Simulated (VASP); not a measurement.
Set up this calculation in VASP 6.6.1, as the native input.

```
Task                   : single point
Functional             : PBE
Potentials or basis    : VASP PAW PBE potentials, release 64 (Cs_sv, H)
Cutoff                 : 520 eV
k mesh                 : 8 × 8 × 8
Occupations            : gaussian, width 0.02 eV
Spin                   : no spin polarisation
Dipole correction      : no
Further INCAR settings : ALGO = Normal; EDIFF = 1e-06; NBANDS = 12
```

The structure of CsH lies in POSCAR:

```
CsH
1.0
    0.0000000000      3.2165043114      3.2165043114
    3.2165043114      0.0000000000      3.2165043114
    3.2165043114      3.2165043114      0.0000000000
Cs H
1 1
Direct
    0.0000000000      0.0000000000      0.0000000000
    0.5000000000      0.5000000000      0.5000000000
```

One way to write it, as run:

INCAR

```
SYSTEM = CsH
ALGO = Normal ; EDIFF = 1E-6
ENCUT = 520 ; GGA = PE
ISIF = 2 ; ISMEAR = 0
LASPH = .TRUE. ; LCHARG = .TRUE.
LELF = .TRUE. ; LREAL = .FALSE.
LVHAR = .TRUE. ; LWAVE = .FALSE.
NBANDS = 12 ; NELM = 60
PREC = Accurate ; SIGMA = 0.02
```

KPOINTS

```
k-points
0
G
  8 8 8
  0 0 0
```

Potentials or basis: VASP PAW PBE potentials, release 64 (Cs_sv, H).

Run with:

```sh
$ cat potpaw_PBE.64/Cs_sv/POTCAR potpaw_PBE.64/H/POTCAR > POTCAR
$ mpirun -np 1 vasp_std > vasp.out
```

Results of the run:

- Pressure: 0.0 GPa
- Band gap on the k mesh: 2.34 eV, direct

Caveat: spin-orbit coupling is left out, which moves the levels of the heavy elements.

Wall time 30 s on 1 thread of Intel(R) Xeon(R) Platinum 8488C (Sapphire Rapids), with other jobs on the host, peak memory 0.2 GiB.
